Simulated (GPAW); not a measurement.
The system is Mg.

```
Mg
1.0
     3.20930    0.00000    0.00000
    -1.60465    2.77934    0.00000
     0.00000    0.00000    5.21030
Mg
2
Direct
  0.66667 0.33333 0.75000
  0.33333 0.66667 0.25000
```

```yaml
Program: GPAW 26.7.0
Task: relaxation of cell and atoms
Functional: RPBE
Potentials_or_basis: the program's PAW data sets (release 1.2.1) made for this functional
Cutoff: 800 eV
Basis: pw
k_mesh: 10 × 10 × 5
Occupations: fermi-dirac, width 0.05 eV
Spin: no spin polarisation
```

At the start: pressure 0.6 GPa; volume 23.24 Å³/atom.

How do energy, volume and symmetry change on relaxing?

Over 6 steps the energy falls by 3.9 meV/atom and the volume is 23.66 Å³/atom (+1.8 %); space group P6_3/mmc (No. 194, to 0.05 Å).

The path:
| step | energy change (eV) | largest force (eV/Å) | pressure (GPa) | volume (Å³) |
| --- | --- | --- | --- | --- |
| 1 | 0.0000 | 0.0000 | 0.65 | 46.47 |
| 2 | -0.0006 | 0.0000 | 0.58 | 46.57 |
| 3 | -0.0058 | 0.0000 | -0.40 | 47.95 |
| 4 | -0.0061 | 0.0000 | -0.31 | 47.81 |
| 5 | -0.0072 | 0.0000 | -0.03 | 47.43 |
| 6 | -0.0078 | 0.0000 | 0.05 | 47.32 |

Final structure:
```
CELL_PARAMETERS angstrom
3.19859 0.00000 0.00000
-1.59930 2.77006 0.00000
0.00000 0.00000 5.34072
ATOMIC_POSITIONS crystal
Mg 0.66667 0.33333 0.75000
Mg 0.33333 0.66667 0.25000
```

Caveat: the real-space grid changes only in steps as the cell moves.

The RPBE cell relaxation behind this (2 atoms in its input) needed 2.9 min of wall time on one thread of Arm Neoverse V2. The host was shared, so the time is rough.
